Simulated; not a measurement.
**RbLuSe2 (NaFeO2-type structure), explained**

**The experiment.** The Crystallography Open Database holds a measured cell of trigonal RbLuSe2 (space group R-3m) at 153 K (2002, doi:10.1021/ic020324j): a, c = 4.129, 23.614 Å, 29.06 Å³/atom.

Level of theory: DFT, PBE, scalar-relativistic, no spin polarisation; plane waves to 420 eV with PAW datasets, 10×10×10 k-mesh, Gaussian smearing of 0.05 eV. The datasets are the program's generated set soft_2.

The start was a prototype's sites filled with these elements; the Crystallography Open Database holds the compound in this structure.

The relaxed structure (symmetry read at 0.01 Å). Symmetry: R-3m, No. 166, trigonal system. Conventional cell: a = 4.169 Å, b = 4.169 Å, c = 23.929 Å, α = 90.00°, β = 90.00°, γ = 120.00°. Around Rb (site symmetry -3m) lie 6 Se at 3.44 Å. Lu (site symmetry -3m) is surrounded by 6 Se at 2.86 Å. Around Se (site symmetry 3m) lie 3 Lu at 2.86 Å. (Shells end 15 % past the nearest neighbour.)

Results at this level of theory:

- Volume: 30.01 Å³/atom
- Band gap: 1.99 eV
- Smallest direct gap: 2.55 eV
- Bader charges: Rb 0.77; Lu 1.86; Se -1.31 e
- f electrons (orthogonalised atomic orbitals): Lu 14.00
- Formation energy from the elements (0 K, uncorrected): -1.68 eV/atom
- Bulk modulus (Birch–Murnaghan): 37 GPa
- Pressure derivative B0′: 4.5

Formal charges Rb⁺, Lu³⁺, Se²⁻ balance and leave closed shells on every ion, so a band insulator is expected, and the gap is 1.99 eV.

It is indirect: 1.99 eV, against 2.55 eV for the smallest direct gap. Within 0.6 eV of the edges the projected states are 94 % Se 4p at the top of the valence band and 80 % Lu 5d at the bottom of the conduction band. Crossing the gap moves an electron from the anion's filled p shell to the metal's empty orbitals, as in polar semiconductors.

Problem. What fixes the bond lengths?

Solution. Shannon's ionic radii give a check on the bond lengths: Rb⁺ with 6 neighbours 1.52 Å + Se²⁻ 1.98 Å = 3.50 Å against a computed mean of 3.44 Å; Lu³⁺ with 6 neighbours 0.86 Å + Se²⁻ 1.98 Å = 2.84 Å against a computed mean of 2.86 Å. Sums and bonds agree within 3 %, so ion sizes set the bond lengths.

Bader charges against formal ones: Rb +0.77 (+1), Lu +1.86 (+3), Se −1.31 (−2). The cations give up 66 % of the formal charge; Bader charges stay under formal ones because the anions' density reaches into the cations' basins.

Problem. How stiff is it, in energy terms?

Solution. B0·V0 = 36.7 GPa × 30.03 Å³ = 6.88 eV/atom sets the scale: near the minimum ΔE ≈ ½ B0 V0 x², with x = V/V0 − 1, and a pressure of 0.4 GPa squeezes the volume by about 1 %. At the ends of the curve: x = −5.5 % predicts 10.6 meV/atom and the run gives 11.7; x = +10.0 % predicts 34.1 meV/atom and the run gives 28.6. The lopsidedness is anharmonic: atoms resist being pushed together more than being pulled apart.

**Against experiment.** PBE gives 4.169, 23.929 Å and 30.01 Å³/atom, +3.3 % in volume (+1.1 % in length) from the database's cell. PBE usually overestimates volumes by a few per cent.

Semilocal functionals underestimate band gaps, commonly by a third or more. Spin–orbit coupling, which matters for such heavy elements, is left out.

Wall times with 4 atoms in the input, where recorded: PBE fixed-volume relaxation (7 runs), 31 to 52 s each; PBE single point, 44 s. They ran on 2 threads of Intel Xeon 6975P-C (Granite Rapids). Launch command: `dft run input.yaml --threads 2 --pin off --max-ram 2662MiB --backend cpu --events-out ev --progress --plain --runs-dir out`. The times give a sense of scale, and aren't a controlled comparison. The hosts were shared with other jobs. The program was a development build.
